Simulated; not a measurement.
Crystal: AlCu.

```
CELL_PARAMETERS angstrom
2.99751 0.00000 0.00000
0.00000 2.99751 0.00000
0.00000 0.00000 2.99751
ATOMIC_POSITIONS crystal
Cu 0.50000 0.50000 0.50000
Al 0.00000 0.00000 0.00000
```

The cell comes from a database or a generator and needn't be the stable form of this composition.

Base run:

| Item | Value |
| --- | --- |
| Program | unnamed code |
| Functional | LDA |
| Potentials or basis | all-electron LAPW, scalar-relativistic |
| Cutoff | 233 eV |
| Density cutoff | 932 eV |
| Basis error allowed | 0.001 eV/atom |
| k mesh | 9 × 9 × 9 |
| Occupations | fermi-dirac, width 0.05 eV |
| Spin | no spin polarisation |

Its results: pressure -8.5 GPa.

The run is repeated on the same cell with these changes: functional from LDA to r2SCAN. What comes out?

Pressure -4.8 GPa.

Not every run made on this cell is shown here.

Wall-clock times with 2 atoms in the input: LDA band structure, 14 s; r2SCAN band structure, 18 s. They ran on one thread of Arm Neoverse N1. This isn't a like-for-like benchmark. The hosts were shared with other jobs. The program was a development build.
